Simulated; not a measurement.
Structure: a 5-atom cell of Zr2N2S started from a crystallographic database, at its r2SCAN minimum. Zr is surrounded by 4 N at 2.14–2.18 Å and 3 S at 2.83 Å; S is surrounded by 6 Zr at 2.83 Å; N is surrounded by 4 Zr at 2.14–2.18 Å.

Space group P-3m1 (No. 164). a = 3.618 Å, b = 3.618 Å, c = 6.439 Å, α = 90.00°, β = 90.00°, γ = 120.00°

| atom | site | symmetry | x | y | z |
| --- | --- | --- | --- | --- | --- |
| Zr | 2d | 3m. | 0.6667 | 0.3333 | 0.2960 |
| S | 1a | -3m. | 0.0000 | 0.0000 | 0.0000 |
| N | 2d | 3m. | 0.6667 | 0.3333 | 0.6342 |

3 runs of the program on this cell differ in the functional (and in the settings that go with it). Levels are in eV from each run's valence top; v1 is the last filled band, c1 the first empty one.

Run A, mean stress 0.0 GPa (compression positive):
```
point     v5     v3     v1    c1    c2    c3
    Γ  -4.23  -1.02   0.00  2.12  2.12  2.50
    M  -3.29  -2.16  -1.63  2.50  3.22  3.24
    K  -3.65  -2.40  -1.06  0.89  2.83  4.10
```

Run B, mean stress -7.7 GPa (compression positive):
```
point     v5     v3     v1    c1    c2    c3
    Γ  -4.13  -0.93   0.00  1.66  1.66  2.05
    M  -3.23  -2.11  -1.57  2.06  2.78  2.82
    K  -3.60  -2.33  -1.03  0.52  2.39  3.56
```

Run C, mean stress +1.2 GPa (compression positive):
```
point     v5     v3     v1    c1    c2    c3
    Γ  -4.10  -0.96   0.00  1.76  1.76  2.14
    M  -3.20  -2.10  -1.57  2.15  2.85  2.89
    K  -3.57  -2.32  -1.03  0.60  2.48  3.64
```

Task: Match the runs to LDA, PBE, r2SCAN.

Result: A is r2SCAN, B is LDA, C is PBE. In order of the gap: LDA 0.52, PBE 0.60, r2SCAN 0.89 eV. The stress vanishes for r2SCAN, which relaxed the cell.

The values are computed, spin-unpolarised, and not measurements.

Wall times with 5 atoms in the input: PBE band structure, 4.2 s; LDA single point, 5.6 s; r2SCAN single point, 6 s; PBE relaxation, 26 s; r2SCAN relaxation, 27 s. They ran on 2 threads of AMD EPYC 7R13 (Zen 3). Launch command: `dft run input.yaml --threads 2 --pin off --max-ram 29491MiB --backend cpu --events-out ev --progress --plain --runs-dir out`. The times give a sense of scale, and aren't a controlled comparison. The hosts were shared, so the times are rough. The program was a development build.
